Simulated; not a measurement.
# Relaxation of Zr₁₅VO₃₂

Method: DFT PBE, scalar-relativistic, plane waves, PAW. Run with 420 eV cutoff, 2×2×2 k-mesh, shifted by half a step, Gaussian smearing of 0.01 eV, collinear spin.

What was changed: V on a Zr site (Wyckoff letter a), charge -1, atoms relaxed at the host's cell.

In a supercell of 48 atoms the defect feels its periodic images.

Command:

```bash
dft run input.yaml --threads 4 --pin off --max-ram 6144MiB --backend cpu --events-out ev --progress --plain --runs-dir out
```

Input:

```yaml
crystal:
  lattice:
    - [-5.1158283606, -5.1158283606, 5.1158283606]
    - [5.1158283606, 5.1158283606, 5.1158283606]
    - [-5.1158283606, 5.1158283606, -5.1158283606]
  atoms:
    - { symbol: V, position: [0.25, 0.5, 0.25], spin: 2.0 }
    - { symbol: Zr, position: [0.4981232536, 0.5, 0.0018767464] }
    - { symbol: Zr, position: [0.25, 0.7481232536, 0.0018767464] }
    - { symbol: Zr, position: [0.75, 0.5, 0.75] }
    - { symbol: Zr, position: [0.4981232536, 0.7481232536, 0.7462465072] }
    - { symbol: Zr, position: [0.25, 0.0, 0.75] }
    - { symbol: Zr, position: [0.0018767464, 0.5, 0.4981232536] }
    - { symbol: Zr, position: [0.7462465072, 0.7481232536, 0.4981232536] }
    - { symbol: Zr, position: [0.4981232536, -0.0037534928, 0.4981232536] }
    - { symbol: Zr, position: [0.25, 0.2518767464, 0.4981232536] }
    - { symbol: Zr, position: [0.0018767464, 0.7481232536, 0.25] }
    - { symbol: Zr, position: [0.75, 0.0, 0.25] }
    - { symbol: Zr, position: [0.4981232536, 0.2518767464, 0.25] }
    - { symbol: Zr, position: [0.0018767464, 0.0037534928, 0.0018767464] }
    - { symbol: Zr, position: [0.7537534928, 0.2518767464, 0.0018767464] }
    - { symbol: Zr, position: [0.0018767464, 0.2518767464, 0.7537534928] }
    - { symbol: O, position: [0.0080119764, 0.2580119764, 0.0080119764] }
    - { symbol: O, position: [0.25, 0.2512583413, 0.7507924476] }
    - { symbol: O, position: [0.0012583413, 0.5, 0.7507924476] }
    - { symbol: O, position: [0.4987416587, 0.2495341063, 0.4987416587] }
    - { symbol: O, position: [0.25, 0.5, 0.4919880236] }
    - { symbol: O, position: [-0.0004658937, 0.7487416587, 0.4987416587] }
    - { symbol: O, position: [0.7507924476, 0.2512583413, 0.25] }
    - { symbol: O, position: [0.4919880236, 0.5, 0.25] }
    - { symbol: O, position: [0.25, 0.7419880236, 0.25] }
    - { symbol: O, position: [0.0012583413, 0.0007924476, 0.25] }
    - { symbol: O, position: [0.7507924476, 0.5, 0.0012583413] }
    - { symbol: O, position: [0.4987416587, 0.7487416587, -0.0004658937] }
    - { symbol: O, position: [0.25, 0.0007924476, 0.0012583413] }
    - { symbol: O, position: [0.7492075524, 0.7504658937, 0.7492075524] }
    - { symbol: O, position: [0.5004658937, -0.0007924476, 0.7492075524] }
    - { symbol: O, position: [0.7492075524, -0.0007924476, 0.5004658937] }
    - { symbol: O, position: [0.0012583413, 0.7504658937, 0.0012583413] }
    - { symbol: O, position: [0.25, 0.7487416587, 0.7492075524] }
    - { symbol: O, position: [-0.0004658937, 0.0007924476, 0.7507924476] }
    - { symbol: O, position: [0.4919880236, 0.7419880236, 0.4919880236] }
    - { symbol: O, position: [0.25, -0.0007924476, 0.4987416587] }
    - { symbol: O, position: [0.0012583413, 0.2512583413, 0.5004658937] }
    - { symbol: O, position: [0.7492075524, 0.7487416587, 0.25] }
    - { symbol: O, position: [0.4987416587, -0.0007924476, 0.25] }
    - { symbol: O, position: [0.25, 0.2580119764, 0.25] }
    - { symbol: O, position: [0.0080119764, 0.5, 0.25] }
    - { symbol: O, position: [0.7507924476, 0.0007924476, -0.0004658937] }
    - { symbol: O, position: [0.5004658937, 0.2512583413, 0.0012583413] }
    - { symbol: O, position: [0.25, 0.5, 0.0080119764] }
    - { symbol: O, position: [0.7507924476, 0.2495341063, 0.7507924476] }
    - { symbol: O, position: [0.4987416587, 0.5, 0.7492075524] }
    - { symbol: O, position: [0.7492075524, 0.5, 0.4987416587] }
  host:
    lattice:
      - [0.0, 2.5579141803, 2.5579141803]
      - [2.5579141803, 0.0, 2.5579141803]
      - [2.5579141803, 2.5579141803, 0.0]
    atoms:
      - { symbol: Zr, position: [0.0, 0.0, 0.0] }
      - { symbol: O, position: [0.25, 0.25, 0.25] }
      - { symbol: O, position: [0.75, 0.75, 0.75] }
total_charge: -1
basis:
  ecutwfc: 420
  xc_grid: 2
kpoints:
  mp_grid: { grid: [2, 2, 2], shift: [0.5, 0.5, 0.5] }
hamiltonian:
  xc: pbe
scf:
  occupations: { method: gaussian, width: 0.01 }
output:
  forces: true
  stress: false
  eigenvalues: true
  populations: true
  charged_corrections:
    defect_position: [0.25, 0.5, 0.25]
    epsilon: [[48.3206, 0.0, 0.0], [0.0, 48.3206, 0.0], [0.0, 0.0, 48.3206]]
  write_density: true
  write_potential: true
  elf: true
  volumetric_format: npy
magnetization:
  spin_polarized: true
relax:
  adjacent_minimum: "off"
  f_tol: 0.025
  max_steps: 45
```

F is the free energy.

Steps:

```
step F − F(1) (eV) largest force component (eV/Å)
   1         0.0000                           0.587
   2        -0.2451                           0.157
   3        -0.2699                           0.036
   4        -0.2723                           0.001
```

Relaxed structure:

```cif
data_structure
_symmetry_space_group_name_H-M 'P 1'
_symmetry_Int_Tables_number 1
_cell_length_a 8.8609
_cell_length_b 8.8609
_cell_length_c 8.8609
_cell_angle_alpha 109.471
_cell_angle_beta 109.471
_cell_angle_gamma 109.471
_cell_volume 535.56
loop_
_atom_site_label
_atom_site_type_symbol
_atom_site_fract_x
_atom_site_fract_y
_atom_site_fract_z
_atom_site_occupancy
V1 V 0.25000 0.50000 0.25000 1
Zr1 Zr 0.49728 0.50000 0.00272 1
Zr2 Zr 0.25000 0.74728 0.00272 1
Zr3 Zr 0.75000 0.50000 0.75000 1
Zr4 Zr 0.49728 0.74728 0.74456 1
Zr5 Zr 0.25000 0.00000 0.75000 1
Zr6 Zr 0.00272 0.50000 0.49728 1
Zr7 Zr 0.74456 0.74728 0.49728 1
Zr8 Zr 0.49728 0.99456 0.49728 1
Zr9 Zr 0.25000 0.25272 0.49728 1
Zr10 Zr 0.00272 0.74728 0.25000 1
Zr11 Zr 0.75000 0.00000 0.25000 1
Zr12 Zr 0.49728 0.25272 0.25000 1
Zr13 Zr 0.00272 0.00544 0.00272 1
Zr14 Zr 0.75544 0.25272 0.00272 1
Zr15 Zr 0.00272 0.25272 0.75544 1
O1 O 0.00223 0.25223 0.00223 1
O2 O 0.25000 0.25040 0.75040 1
O3 O 0.00040 0.50000 0.75040 1
O4 O 0.49960 0.25000 0.49960 1
O5 O 0.25000 0.50000 0.49777 1
O6 O 0.00000 0.74960 0.49960 1
O7 O 0.75040 0.25040 0.25000 1
O8 O 0.49777 0.50000 0.25000 1
O9 O 0.25000 0.74777 0.25000 1
O10 O 0.00040 0.00040 0.25000 1
O11 O 0.75040 0.50000 0.00040 1
O12 O 0.49960 0.74960 0.00000 1
O13 O 0.25000 0.00040 0.00040 1
O14 O 0.74960 0.75000 0.74960 1
O15 O 0.50000 0.99960 0.74960 1
O16 O 0.74960 0.99960 0.50000 1
O17 O 0.00040 0.75000 0.00040 1
O18 O 0.25000 0.74960 0.74960 1
O19 O 0.00000 0.00040 0.75040 1
O20 O 0.49777 0.74777 0.49777 1
O21 O 0.25000 0.99960 0.49960 1
O22 O 0.00040 0.25040 0.50000 1
O23 O 0.74960 0.74960 0.25000 1
O24 O 0.49960 0.99960 0.25000 1
O25 O 0.25000 0.25223 0.25000 1
O26 O 0.00223 0.50000 0.25000 1
O27 O 0.75040 0.00040 0.00000 1
O28 O 0.50000 0.25040 0.00040 1
O29 O 0.25000 0.50000 0.00223 1
O30 O 0.75040 0.25000 0.75040 1
O31 O 0.49960 0.50000 0.74960 1
O32 O 0.74960 0.50000 0.49960 1
```

The run converged. Time: 90 s on 4 threads of Arm Neoverse V1 (shared host), peak memory 2.3 GiB.